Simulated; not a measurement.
In2Au: single point with PBE

In2Au:

```
CELL_PARAMETERS angstrom
0.00000 3.25100 3.25100
3.25100 0.00000 3.25100
3.25100 3.25100 0.00000
ATOMIC_POSITIONS crystal
Au 0.00389 0.00091 0.00523
In 0.74586 0.76692 0.74281
In 0.24729 0.24960 0.23844
```

The cell isn't the ideal one: atoms moved at random, drawn with an rms of 0.05 Å.

```yaml
Program: an electronic-structure code
Task: single point
Functional: PBE
Potentials_or_basis: all-electron LAPW, scalar-relativistic
Cutoff: 280 eV (chosen from the basis error)
Basis_error_allowed: 0.001 eV/atom
k_mesh: 7 × 7 × 7
Occupations: fermi-dirac, width 0.05 eV
Spin: no spin polarisation
```

```
Pressure               : 6.4 GPa
Largest force          : 0.547 eV/Å
Band gap on the k mesh : none (metal or under the smearing width)
Loewdin charges        : Au +0.66; In -0.26 e
```

Forces on the atoms (eV/Å):
```
Au  -0.212 -0.499 -0.071
In  -0.128  0.199 -0.160
In   0.340  0.300  0.231
```

Stress tensor (GPa, compression positive):
```
6.45 0.85 0.17
0.85 6.21 1.00
0.17 1.00 6.44
```

Levels at points of the mesh, in eV from the Fermi level:
| k point | band 41 | band 42 | band 43 | band 44 | band 45 | band 46 |
| --- | --- | --- | --- | --- | --- | --- |
| (0.00, 0.00, 0.00) | 0.29 | 2.99 | 3.00 | 3.07 | 3.57 | 3.76 |

It took 2.6 min on 2 threads of Arm Neoverse V2 (shared host), peak memory 1.2 GiB.

Spin-orbit coupling is left out, which matters for the levels of Au.
